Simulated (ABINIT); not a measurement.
Crystal: Ag2S.

```
Ag S
1.0
     0.00000    3.12399    3.12399
     3.12399    0.00000    3.12399
     3.12399    3.12399    0.00000
Ag S
2 1
Direct
  0.25000 0.25000 0.25000
  0.75000 0.75000 0.75000
  0.00000 0.00000 0.00000
```

The cell is a database's computed one.

Base run:

- Program: ABINIT 10.8.3 (patched build)
- Functional: PW91
- Potentials or basis: JTH PAW PBE v2.0
- Cutoff: 544 eV
- k mesh: 7 × 7 × 7
- Occupations: fermi-dirac, width 0.05 eV
- Spin: no spin polarisation

Its results: band gap on the k mesh none (metal or under the smearing width); pressure -0.5 GPa.

Problem. After a change of settings the same cell gave: band gap on the k mesh none (metal or under the smearing width); pressure -4.5 GPa. Which change was it?
A. functional from PW91 to RPBE
B. functional from PW91 to revPBE
C. functional from PW91 to AM05
D. functional from PW91 to BLYP

Solution. C.

AM05 binds more tightly than PW91, so the same cell stands under less pressure.

Caveats: the PAW data sets were made with another functional, which shifts forces and pressure a little.

Runs at the PBE level aren't shown here.

Run times: 9 timed runs behind this (inputs of 3 atoms) needed 12 s to 2.1 min of wall time each (median 95 s), on one thread of Arm Neoverse V1 or Arm Neoverse V2. For example: PW91 band structure, 80 s; BLYP band structure, 2.1 min. The times give a sense of scale, and aren't a controlled comparison. The hosts were shared with other jobs.
